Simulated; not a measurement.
The system is LuNiC2.

```xyz
4
Lattice="3.4477 0.0000 0.0000 0.0000 2.2284 2.9570 0.0000 -2.2284 2.9570" Properties=species:S:1:pos:R:3 pbc="T T T"
Lu    0.0000    0.0000    5.9035
Ni    1.7239    0.0000    2.3000
C     1.7239   -0.6870    4.1335
C     1.7239    0.6870    4.1335
```

The cell is a database's computed one.

Program: an electronic-structure code. Alike in all runs: task band structure; potentials or basis all-electron LAPW, scalar-relativistic; spin collinear, ferromagnetic start; cell as given; k mesh 8 × 8 × 8; smearing fermi-dirac 0.05 eV; basis error allowed 0.002 eV/atom.

Question: Order these runs on this cell by their pressure, lowest first.
A. level r2SCAN; cutoff (eV) 513
B. level LDA; cutoff (eV) 517
C. level PBEsol; cutoff (eV) 513

Answer: B (-8.0 GPa), C (-2.4 GPa), A (0.7 GPa).

Caveats: the starting moments weren't kept.

Timing: 3 timed runs behind this (inputs of 4 atoms) took 3.3 to 4 min of wall time each, on 4 threads of Arm Neoverse V1. The hosts were shared, so the times are rough. The program was a development build.
